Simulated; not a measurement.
**TiAl2O5: gradients and densities at the nuclei**

Aim: the electric field gradients, contact densities and, where there is spin, contact fields at the nuclei of TiAl2O5, and how far they depend on positions and on the level of theory. The cell is a computed entry of the Materials Project. Planned: a single point, then r2SCAN, then a check of algorithm.

Program: an electronic-structure code. Level of theory: DFT, PBE, plane-wave PAW, default files, scalar-relativistic, as far as a step names no other. These are calculated values, not measurements.

### Step 1. The structure to begin with

It takes space group Cmcm (No. 63, orthorhombic). The conventional cell has a = 3.592 Å, b = 9.343 Å, c = 9.666 Å, α = 90.00°, β = 90.00°, γ = 90.00°. Ti (site symmetry m2m) has 6 O at 1.84 to 2.14 Å as nearest neighbours. Al (site symmetry m) has 6 O at 1.83 to 2.07 Å as nearest neighbours. O (site symmetry m) is surrounded by 3 Al at 1.85 to 1.99 Å and 1 Ti at 2.14 Å. O (site symmetry m) has 2 Al at 1.83 to 1.89 Å and 1 Ti at 1.84 Å as nearest neighbours. O (site symmetry m2m) is surrounded by 2 Ti at 1.95 Å and 2 Al at 2.07 Å.

As a file:

```cif
data_structure
_symmetry_space_group_name_H-M 'P 1'
_symmetry_Int_Tables_number 1
_cell_length_a 5.0051
_cell_length_b 5.0051
_cell_length_c 9.6664
_cell_angle_alpha 90.000
_cell_angle_beta 90.000
_cell_angle_gamma 137.938
_cell_volume 162.23
loop_
_atom_site_label
_atom_site_type_symbol
_atom_site_fract_x
_atom_site_fract_y
_atom_site_fract_z
_atom_site_occupancy
Ti1 Ti 0.31546 0.68454 0.25000 1
Ti2 Ti 0.68454 0.31546 0.75000 1
Al1 Al 0.35944 0.64056 0.94419 1
Al2 Al 0.64056 0.35944 0.05581 1
Al3 Al 0.35944 0.64056 0.55581 1
Al4 Al 0.64056 0.35944 0.44419 1
O1 O 0.18750 0.81250 0.06626 1
O2 O 0.81250 0.18750 0.93374 1
O3 O 0.81250 0.18750 0.56626 1
O4 O 0.18750 0.81250 0.43374 1
O5 O 0.45563 0.54437 0.11671 1
O6 O 0.54437 0.45563 0.88329 1
O7 O 0.73477 0.26523 0.25000 1
O8 O 0.26523 0.73477 0.75000 1
O9 O 0.45563 0.54437 0.38329 1
O10 O 0.54437 0.45563 0.61671 1
```

### Step 2. First run, atoms as given

input.yaml

```yaml
crystal:
  lattice:
    - [1.796194325, -4.671664295, 0.0]
    - [1.796194325, 4.671664295, 0.0]
    - [0.0, 0.0, 9.666436]
  atoms:
    - { symbol: Ti, position: [0.31546259, 0.68453741, 0.25] }
    - { symbol: Ti, position: [0.68453741, 0.31546259, 0.75] }
    - { symbol: Al, position: [0.35944055, 0.64055945, 0.94419466] }
    - { symbol: Al, position: [0.64055945, 0.35944055, 0.05580534] }
    - { symbol: Al, position: [0.35944055, 0.64055945, 0.55580534] }
    - { symbol: Al, position: [0.64055945, 0.35944055, 0.44419466] }
    - { symbol: O, position: [0.18749833, 0.81250167, 0.06625613] }
    - { symbol: O, position: [0.81250167, 0.18749833, 0.93374387] }
    - { symbol: O, position: [0.81250167, 0.18749833, 0.56625613] }
    - { symbol: O, position: [0.18749833, 0.81250167, 0.43374387] }
    - { symbol: O, position: [0.45563447, 0.54436553, 0.11670872] }
    - { symbol: O, position: [0.54436553, 0.45563447, 0.88329128] }
    - { symbol: O, position: [0.73477262, 0.26522738, 0.25] }
    - { symbol: O, position: [0.26522738, 0.73477262, 0.75] }
    - { symbol: O, position: [0.45563447, 0.54436553, 0.38329128] }
    - { symbol: O, position: [0.54436553, 0.45563447, 0.61670872] }
kpoints:
  mp_grid: { grid: [6, 6, 2] }
scf:
  occupations: { method: fermi_dirac, width: 0.02 }
hamiltonian:
  xc: pbe
  pseudopotentials: { kind: paw }
output:
  forces: true
  stress: true
  populations: true
  efg:
    quadrupole_moments_barn: { Ti: 0.247, Al: 0.1466, O: -0.02558 }
    contact_densities: true
  write_density: true
  write_potential: true
  elf: true
  volumetric_format: npy
```

Started as:

```console
$ dft run input.yaml --threads 1 --pin off --max-ram 2560MiB --backend cpu --events-out ev --progress --plain --runs-dir out
```

The program printed:

```text
Warning: RAYON_NUM_THREADS=1 ignored (pool sized by the plan → 1); use --threads N
Engine: dft, x86_64-unknown-linux-gnu
Pseudopotentials: kind: paw
Pseudopotential: Ti, paw, valence charge 12, recommended cutoff 420 eV (normal), Ti.paw
Pseudopotential: Al, paw, valence charge 3, recommended cutoff 420 eV (normal), Al.paw
Pseudopotential: O, paw, valence charge 6, recommended cutoff 420 eV (normal), O.paw
Functional definition: PBE
  parameter kappa = 0.804
  parameter beta = 0.06672455060314922
  exchange = pbe_x(kappa = kappa, mu = beta*pi^2/3)
  correlation = pbe_c(beta = beta)
Crystal: 16 atoms, lattice volume = 162.226 Å³
Basis set: ecut = 420 eV, 3145 PW (Γ), exchange–correlation on 72×72×144 points (8 copies of the dense FFT grid, shifted against one another)
Bands: 64, of which v1, the nominal top of the filled ones, is band 48 counted from 1 (47 counted from 0)
Symmetry: 8 space group operations
Space group: Cmcm (ITA 63), of the structure as read, at distance tolerance 5.5e-5 Å
k-points: 26 of 72
Non-local potential: Ti, projectors of the file, l = 0: 3, l = 1: 2, l = 2: 3, l = 3: 1
Non-local potential: Al, projectors of the file, l = 0: 2, l = 1: 2, l = 2: 1
Non-local potential: O, projectors of the file, l = 0: 2, l = 1: 2, l = 2: 1
PAW form: soft (Blöchl's): semilocal exchange-correlation on the pseudo side does not see the compensation charge
PAW one-centre angular grid: Ti, 590 points (default); XC on 64 Gauss nodes
PAW one-centre angular grid: Al, 110 points (default); XC on 64 Gauss nodes
PAW one-centre angular grid: O, 110 points (default); XC on 64 Gauss nodes
Initial density: superposition of atomic densities (neutral atoms: chi_scale 0, normalization atom), corrected by the library's trained network
Initial wavefunctions: pseudopotential atomic-orbital guess
Functional: x = pbe(κ = 0.804, μ = 0.2195149727645171), c = pbe(β = 0.06672455060314922)
SCF iter   1: F=—  HF=-12846.844222 eV  |F-HF|=—  |Δ(HF+E_count)|=         —  Δρ=4.39e-3  dr2=1.65e-2  ethr=1.77e-3  ⟨swp⟩=6.5  Hψ=7096  notcnv=0  defer=33
preconditioner: auto → Resta (q_TF=auto, 2.500 Å⁻¹)  ε∞=5.1  [insulator: Δε(μ)=3.017 eV  Ē_g=12.837 eV  σ=0.020 eV  W_gap=1.00  n_scr=40 (ndim 8)  ℏωp=26.1 eV  f_vac=0.052  D(μ)=0.00/eV (n_scr^D=0)  ε∞_Penn≈5.1]
SCF iter   2: F=—  HF=-12846.845034 eV  |F-HF|=—  |Δ(HF+E_count)|=   8.12e-4  Δρ=2.16e-3  dr2=3.92e-3  ethr=1.72e-5  ⟨swp⟩=2.4  Hψ=2716  notcnv=0  defer=264
SCF iter   3: F=—  HF=-12846.845934 eV  |F-HF|=—  |Δ(HF+E_count)|=   9.00e-4  Δρ=1.14e-3  dr2=1.39e-3  ethr=4.08e-6  ⟨swp⟩=2.0  Hψ=2242  notcnv=0  defer=264
SCF iter   4: F=—  HF=-12846.846367 eV  |F-HF|=—  |Δ(HF+E_count)|=   4.33e-4  Δρ=4.74e-4  dr2=4.03e-4  ethr=1.44e-6  ⟨swp⟩=2.0  Hψ=2348  notcnv=0  defer=264
SCF iter   5: F=—  HF=-12846.846340 eV  |F-HF|=—  |Δ(HF+E_count)|=   2.76e-5  Δρ=1.59e-4  dr2=4.62e-5  ethr=4.20e-7  ⟨swp⟩=2.1  Hψ=2185  notcnv=0  defer=264
SCF iter   6: F=—  HF=-12846.846621 eV  |F-HF|=—  |Δ(HF+E_count)|=   2.81e-4  Δρ=7.96e-5  dr2=9.39e-6  ethr=4.82e-8  ⟨swp⟩=2.0  Hψ=2202  notcnv=0  defer=264
SCF iter   7: F=—  HF=-12846.846625 eV  |F-HF|=—  |Δ(HF+E_count)|=   3.99e-6  Δρ=2.84e-5  dr2=1.34e-6  ethr=9.78e-9  ⟨swp⟩=2.0  Hψ=2232  notcnv=0  defer=264
SCF iter   8: F=—  HF=-12846.846626 eV  |F-HF|=—  |Δ(HF+E_count)|=   1.08e-6  Δρ=1.34e-5  dr2=2.80e-7  ethr=1.39e-9  ⟨swp⟩=2.0  Hψ=2391  notcnv=0  defer=264
SCF iter   9: F=-12846.846626 eV  HF=-12846.846626 eV  |F-HF|=1.78e-8  |Δ(HF+E_count)|=   1.82e-7  Δρ=3.83e-6  dr2=2.65e-8  ethr=1.04e-10  ⟨swp⟩=16.3  Hψ=12104  notcnv=0
SCF 1 converged in 9 iterations: F = -12846.846626 eV  dr2 = 2.65e-8
SCF converged after 9 iterations
Free energy (F): -12846.846626 eV
Harris-Foulkes:  -12846.846626 eV  (|F-HF|=1.78e-8)
Internal energy: -12846.846626 eV  (E = F + TS)
E sigma→0 (E₀):  -12846.846626 eV
Fermi energy:    8.463031 eV
--- Per-component energies (eV) ---
  E_band       = -454.200701
  E_kinetic    = 2432.575771
  E_local      = -6135.514365  (includes V_loc(G=0)·N_el)
  E_nonlocal   = 521.812111
  E_hartree    = 2379.213800
  E_xc         = -1105.957144
  E_vxc        = -1320.467722  (∫ρ·V_xc dr)
  E_paw        = -5545.035635  (= ΣΔE_a)
  E_vpaw       = -711.052893  (= ΣTr[D̂ρ^β])
  E_aug_tail   = 0.025178  (compensation charges beyond the density's cutoff)
  E_ewald      = -5393.966343
  E_smearing   = -0.000000  (= −TS)
  E_closure    = -0.000000  (closes the sum)
  Σ components = -12846.846626   (vs F -12846.846626, Δ=0.00e0)
--- Forces (eV/Å), atoms counted from 1 ---
  atom   1  Ti    -0.00000000    -0.05423355     0.00000000
  atom   2  Ti     0.00000000     0.05423355     0.00000000
  atom   3  Al     0.00000000     0.05049181    -0.02746446
  atom   4  Al    -0.00000000    -0.05049181     0.02746446
  atom   5  Al     0.00000000     0.05049181     0.02746446
  atom   6  Al    -0.00000000    -0.05049181    -0.02746446
  atom   7  O      0.00000000     0.08549939     0.03793431
  atom   8  O      0.00000000    -0.08549939    -0.03793431
  atom   9  O      0.00000000    -0.08549939     0.03793431
  atom  10  O      0.00000000     0.08549939    -0.03793431
  atom  11  O     -0.00000000     0.05500624     0.25270977
  atom  12  O      0.00000000    -0.05500624    -0.25270977
  atom  13  O      0.00000000    -0.02111089     0.00000000
  atom  14  O     -0.00000000     0.02111089     0.00000000
  atom  15  O     -0.00000000     0.05500624    -0.25270977
  atom  16  O      0.00000000    -0.05500624     0.25270977
  max |Σ_I F_I| component: 1.39e-17 eV/Å
--- Stress (GPa, compression-positive) ---
        5.765931      -0.000000      -0.000000
       -0.000000       6.041933       0.000000
       -0.000000       0.000000       5.575011
  P = ⅓ Tr σ = 5.7943 GPa (57.943 kbar)
--- PAW observables at the nuclei: V_zz in 10²¹ V/m², potentials from the cell's mean, atoms counted from 1 ---
  atom   1  Ti V_zz =    +1.996116   η = 0.5128   by run symmetry: allowed   C_q = +11.9217 MHz
            electrostatic potential = -2526.167701 V   contact ρ = 56792.799780 e/Å³
  atom   2  Ti V_zz =    +1.996116   η = 0.5128   by run symmetry: allowed   C_q = +11.9217 MHz
            electrostatic potential = -2526.167701 V   contact ρ = 56792.799780 e/Å³
  atom   3  Al V_zz =    +1.885864   η = 0.6321   by run symmetry: allowed   C_q = +6.6850 MHz
            electrostatic potential = -1229.886697 V   contact ρ = 10078.377076 e/Å³
  atom   4  Al V_zz =    +1.885864   η = 0.6321   by run symmetry: allowed   C_q = +6.6850 MHz
            electrostatic potential = -1229.886697 V   contact ρ = 10078.377076 e/Å³
  atom   5  Al V_zz =    +1.885864   η = 0.6321   by run symmetry: allowed   C_q = +6.6850 MHz
            electrostatic potential = -1229.886697 V   contact ρ = 10078.377076 e/Å³
  atom   6  Al V_zz =    +1.885864   η = 0.6321   by run symmetry: allowed   C_q = +6.6850 MHz
            electrostatic potential = -1229.886697 V   contact ρ = 10078.377076 e/Å³
  atom   7  O  V_zz =    +2.025700   η = 0.3060   by run symmetry: allowed   C_q = -1.2529 MHz
            electrostatic potential = -623.974920 V   contact ρ = 2155.004028 e/Å³
  atom   8  O  V_zz =    +2.025700   η = 0.3060   by run symmetry: allowed   C_q = -1.2529 MHz
            electrostatic potential = -623.974920 V   contact ρ = 2155.004028 e/Å³
  atom   9  O  V_zz =    +2.025700   η = 0.3060   by run symmetry: allowed   C_q = -1.2529 MHz
            electrostatic potential = -623.974920 V   contact ρ = 2155.004028 e/Å³
  atom  10  O  V_zz =    +2.025700   η = 0.3060   by run symmetry: allowed   C_q = -1.2529 MHz
            electrostatic potential = -623.974920 V   contact ρ = 2155.004028 e/Å³
  atom  11  O  V_zz =    +1.508290   η = 0.0842   by run symmetry: allowed   C_q = -0.9329 MHz
            electrostatic potential = -623.911790 V   contact ρ = 2156.039399 e/Å³
  atom  12  O  V_zz =    +1.508290   η = 0.0842   by run symmetry: allowed   C_q = -0.9329 MHz
            electrostatic potential = -623.911790 V   contact ρ = 2156.039399 e/Å³
  atom  13  O  V_zz =    -2.254022   η = 0.5739   by run symmetry: allowed   C_q = +1.3942 MHz
            electrostatic potential = -623.115114 V   contact ρ = 2156.386992 e/Å³
  atom  14  O  V_zz =    -2.254022   η = 0.5739   by run symmetry: allowed   C_q = +1.3942 MHz
            electrostatic potential = -623.115114 V   contact ρ = 2156.386992 e/Å³
  atom  15  O  V_zz =    +1.508290   η = 0.0842   by run symmetry: allowed   C_q = -0.9329 MHz
            electrostatic potential = -623.911790 V   contact ρ = 2156.039399 e/Å³
  atom  16  O  V_zz =    +1.508290   η = 0.0842   by run symmetry: allowed   C_q = -0.9329 MHz
            electrostatic potential = -623.911790 V   contact ρ = 2156.039399 e/Å³
--- Band table (eV; the first three rows and the last of 26) ---
  k-point 0: bands = ["-49.2962", "-49.2962", "-25.6432", "-25.6402", "-25.6058", "-25.6057", "-25.5363", "-25.5362", "-11.7642", "-11.1651", "-10.8007", "-10.1295", "-9.8228", "-9.6539", "-9.4936", "-9.4187", "-9.2502", "-9.0530", "1.3779", "1.8636", "1.9196", "1.9977", "2.0166", "2.2947", "2.3594", "2.3723", "2.7389", "3.3175", "3.5339", "3.5425", "4.1192", "4.1219", "4.2347", "4.7938", "4.8745", "4.9994", "5.0184", "5.3369", "5.4231", "5.4359", "5.6601", "5.6748", "5.9528", "5.9537", "6.0378", "6.4958", "6.6283", "6.9478", "10.2458", "10.2481", "10.3158", "10.5384", "11.9749", "12.1064", "12.3703", "12.4532", "13.0838", "13.1496", "13.4302", "15.5229", "15.5451", "16.0813", "17.3808", "17.6425"]
  k-point 1: bands = ["-49.2962", "-49.2962", "-25.6417", "-25.6417", "-25.6057", "-25.6057", "-25.5362", "-25.5362", "-11.5589", "-11.5589", "-10.3520", "-10.3520", "-9.8027", "-9.8027", "-9.4091", "-9.4091", "-9.1540", "-9.1540", "1.5701", "1.5701", "2.0565", "2.0565", "2.0618", "2.0618", "2.6240", "2.6240", "2.8112", "2.8112", "3.3118", "3.3118", "4.0846", "4.0846", "4.8473", "4.8473", "4.9183", "4.9183", "5.0964", "5.0964", "5.4681", "5.4681", "5.8719", "5.8719", "5.9569", "5.9569", "6.1944", "6.1944", "6.6195", "6.6195", "10.2474", "10.2474", "10.4293", "10.4293", "12.0407", "12.0407", "12.3828", "12.3828", "13.2938", "13.2938", "13.9404", "13.9404", "16.5702", "16.5702", "17.1423", "17.1423"]
  k-point 2: bands = ["-49.2951", "-49.2951", "-25.6415", "-25.6389", "-25.6063", "-25.6061", "-25.5631", "-25.5630", "-11.5873", "-11.0183", "-10.6641", "-10.0831", "-9.8649", "-9.7020", "-9.5155", "-9.4520", "-9.2440", "-9.1168", "1.1064", "1.1084", "1.8789", "2.0629", "2.0953", "2.3137", "2.4280", "2.6294", "2.6514", "3.4243", "3.4616", "3.6664", "3.7885", "4.1200", "4.4384", "4.5978", "4.7434", "4.9689", "4.9959", "5.0742", "5.4444", "5.6719", "5.6959", "5.8406", "5.9726", "6.2401", "6.2468", "6.3539", "6.3740", "6.7981", "10.2729", "10.3515", "10.4185", "10.5298", "11.3373", "11.5008", "12.5065", "12.6738", "13.0498", "13.4390", "13.7438", "15.6707", "15.9793", "16.4198", "17.5985", "17.9337"]
  k-point 25: bands = ["-49.2962", "-49.2962", "-25.6412", "-25.6412", "-25.6077", "-25.6077", "-25.5363", "-25.5363", "-11.1983", "-11.1983", "-10.4811", "-10.4811", "-10.1404", "-10.1404", "-9.4643", "-9.4643", "-9.1201", "-9.1201", "1.9439", "1.9439", "2.0453", "2.0453", "2.4128", "2.4128", "2.8369", "2.8369", "3.2154", "3.2154", "3.3378", "3.3378", "3.8330", "3.8330", "4.3268", "4.3268", "4.8878", "4.8878", "4.9041", "4.9041", "5.6760", "5.6760", "5.7336", "5.7336", "5.9358", "5.9358", "5.9426", "5.9426", "6.3611", "6.3611", "10.0839", "10.0839", "10.5481", "10.5481", "12.0892", "12.0892", "12.4816", "12.4816", "13.0862", "13.0862", "15.6434", "15.6434", "16.0323", "16.0323", "17.2431", "17.2431"]
--- Löwdin populations: 16 sites ---
  site symbol       q [e]
     0     Ti     10.5457
     1     Ti     10.5457
     2     Al      1.7503
     3     Al      1.7503
     4     Al      1.7503
     5     Al      1.7503
     6      O      6.8109
     7      O      6.8109
     8      O      6.8109
     9      O      6.8109
    10      O      6.6875
    11      O      6.6875
    12      O      6.6678
    13      O      6.6678
    14      O      6.6875
    15      O      6.6875
  spilling = 0.006024 (of n_electrons = 96.000000)
```

Wall time 22 s (1 thread of AMD EPYC 7R43 (Zen 3), shared host); peak memory 0.65 GiB.

State: gap on the mesh 3.03 eV, largest force 0.259 eV/Å, pressure 5.8 GPa.

Site by site (atoms counted from 1):

```tsv
site	atoms	first shell	V_zz (10²¹ V/m²)	η	C_Q (MHz)
Ti	1, 2	6 O at 1.84–2.14 Å	2.00	0.51	11.9 (⁴⁹Ti)
Al	3, 4, 5, 6	6 O at 1.83–2.07 Å	1.89	0.63	6.68 (²⁷Al)
O7	7, 8, 9, 10	3 Al at 1.85–1.99 Å, 1 Ti at 2.14 Å	2.03	0.31	-1.25 (¹⁷O)
O11	11, 12, 15, 16	2 Al at 1.83–1.89 Å, 1 Ti at 1.84 Å	1.51	0.08	-0.933 (¹⁷O)
O13	13, 14	2 Ti at 1.95 Å, 2 Al at 2.07 Å	-2.25	0.57	1.39 (¹⁷O)
```

Conventions: |V_zz| ≥ |V_yy| ≥ |V_xx|, η = (V_xx − V_yy)/V_zz, C_Q = eQV_zz/h. Quadrupole moments are those of Pyykkö's year-2017 table.

Direction of the V_zz axis (Cartesian unit vector):

```csv
site,atom,x,y,z
Ti,1,1.00,0.00,0.00
Al,3,0.00,-0.35,0.94
O7,7,1.00,0.00,0.00
O11,11,0.00,0.89,0.45
O13,13,0.00,1.00,0.00
```

The maps below are laid out on this run's own conventional cell (a, b, c = 3.592, 9.343, 9.666 Å).

Density in a lattice plane of the grid's cell (edges 9.34 and 9.67 Å, at 0.000 of the third edge), which holds Ti and Al and O.

Ten even steps from '0' (0.01 e/Å³) to '9' (9.65 e/Å³):
```
000166200011100000000000
000144100047400000000000
000000000035200000000000
000000155100000002310000
000000399400000016720000
000000145100000002310000
000000000035200000000000
000144100047400000000000
000166200011100000000000
000011000000000000011000
000000000000111000266100
000000000000474000144100
000000000000253000000000
000001320000000154100000
000002761000000499300000
000001320000000155100000
000000000000253000000000
000000000000474000144100
000000000000111000266100
000011000000000000011000
```
Columns run along the first of these edges and rows up along the second, over one cell in 24 and 20 even steps from the bottom left corner. Atoms in the plane (fractional): Ti at (0.68, 0.25), Ti at (0.32, 0.75), Al at (0.64, 0.94), Al at (0.36, 0.06), Al at (0.64, 0.56), Al at (0.36, 0.44), O at (0.81, 0.07), O at (0.19, 0.93), O at (0.19, 0.57), O at (0.81, 0.43), O at (0.54, 0.12), O at (0.46, 0.88), O at (0.27, 0.25), O at (0.73, 0.75), O at (0.54, 0.38), O at (0.46, 0.62).

ELF in the same plane.

Ten even steps from ' ' (0.00) to '@' (0.86):
```
  ..##@@****@@**..##@@@@%%++        --====::    
    **@@%%%%@@==..%%%%--@@@@==      ..          
    --##%%%%--....++@@##@@@@--..**####==..      
      ....  ++%%##====%%##--  --@@@@@@@@**..    
          ..##::..**....      **@@**==@@%%--    
      ....  ++%%##====%%##--  ==@@@@@@@@**..    
    --##%%%%--....++@@##@@@@--..**####==..      
    **@@%%%%@@==..%%%%==@@@@==      ..          
  ..##@@****@@**..##@@@@%%++        --====::    
    ==%%@@@@@@**    ==::..::==    **@@@@@@%%==  
      ::====--        ++%%@@@@##..**@@****@@##..
            ..      ==@@@@==%%%%..==@@%%%%@@**  
        ..==####**..--@@@@##@@++....--%%%%##--  
      ..**@@@@@@@@==  --##%%====##%%++  ....    
      --%%@@==**@@**      ....**..::##..        
      ..**@@@@@@@@--  --##%%====##%%++  ....    
        ..==####**..--@@@@##@@++....--%%%%##--  
            ..      ==@@@@--%%%%..==@@%%%%@@**  
      ::====--        ++%%@@@@##..**@@****@@##..
    ==%%@@@@@@**    ==::..::==    **@@@@@@%%==  
```
Columns run along the first of these edges and rows up along the second, over one cell in 24 and 20 even steps from the bottom left corner. Atoms in the plane (fractional): Ti at (0.68, 0.25), Ti at (0.32, 0.75), Al at (0.64, 0.94), Al at (0.36, 0.06), Al at (0.64, 0.56), Al at (0.36, 0.44), O at (0.81, 0.07), O at (0.19, 0.93), O at (0.19, 0.57), O at (0.81, 0.43), O at (0.54, 0.12), O at (0.46, 0.88), O at (0.27, 0.25), O at (0.73, 0.75), O at (0.54, 0.38), O at (0.46, 0.62).

Both are smooth fields of the valence electrons: close to the nuclei they are not physical.

The highest ELF values outside the cores: 0.87 on the O–Al line, 0.6 Å from O; 0.85 in the shell around O, 0.7 Å from O; 0.84 beside O, off the lines to its neighbours, 0.6 Å from O.

[end of part 1 of 3]
